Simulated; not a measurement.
The system is FeI2.

```xyz
3
Lattice="4.0400 0.0000 0.0000 -2.0200 3.4987 0.0000 0.0000 0.0000 6.7500" Properties=species:S:1:pos:R:3 pbc="T T T"
I     2.0200    1.1662    5.0625
I     0.0000    2.3325    1.6875
Fe    0.0000    0.0000    0.0000
```

```yaml
Program: an electronic-structure code
Task: relaxation of cell and atoms
Functional: PBE
Potentials_or_basis: built-in PAW
Cutoff: "420 eV (not typed: the program's choice for these potentials)"
k_mesh: 8 × 8 × 4
Occupations: fermi-dirac, width 0.05 eV
Spin: collinear spin, ferromagnetic start
Starting_moments: "[0.0, 0.0, 3.0] μB"
```

At the start: volume 31.80 Å³/atom.

Q: How do energy, volume and symmetry change on relaxing?

A: It ends after 12 steps and the volume is 36.31 Å³/atom (+14.2 %); space group P-3m1 (No. 164, to 0.05 Å); moment 4.00 μB per cell.

The path:
| step | energy change (eV) | largest force (eV/Å) | volume (Å³) |
| --- | --- | --- | --- |
| 1 | 0.0000 | 0.5818 | 95.41 |
| 2 | -0.0388 | 0.4051 | 98.82 |
| 3 | -0.0727 | 0.0168 | 99.09 |
| 4 | -0.0783 | 0.0355 | 100.02 |
| 5 | -0.0833 | 0.0046 | 102.37 |
| 6 | -0.0835 | 0.0003 | 103.64 |
| 7 | -0.0864 | 0.0007 | 103.64 |
| 8 | -0.0870 | 0.0024 | 104.63 |
| 9 | -0.0875 | 0.0052 | 107.28 |
| 10 | -0.0874 | 0.0062 | 108.49 |
| 11 | -0.0873 | 0.0061 | 108.93 |
| 12 | -0.0881 | 0.0059 | 108.93 |

Final structure:
```
I Fe
1.0
     4.02555    0.00000    0.00000
    -2.01278    3.48623    0.00000
     0.00000    0.00000    7.76221
I Fe
2 1
Direct
  0.66667 0.33333 0.79267
  0.33333 0.66667 0.20733
  0.00000 0.00000 0.00000
```

Caveat: the plane-wave basis is chosen anew once the cell has moved, so the energies of steps on either side of that aren't comparable; this functional lacks dispersion, which binds the layers, so the pressure and a relaxed spacing across them are unreliable; the volume moved by +14 % from the deposited cell, more than functionals usually miss.

Timing: the PBE cell relaxation behind this (3 atoms in its input) took 45 s on 2 threads of Intel Xeon 6975P-C (Granite Rapids), with a peak memory of 0.56 GiB. Command: `dft run input.yaml --threads 2 --pin off --max-ram 5632MiB --backend cpu --events-out ev --progress --plain --runs-dir out`. The host was shared with other jobs. The program was a development build.
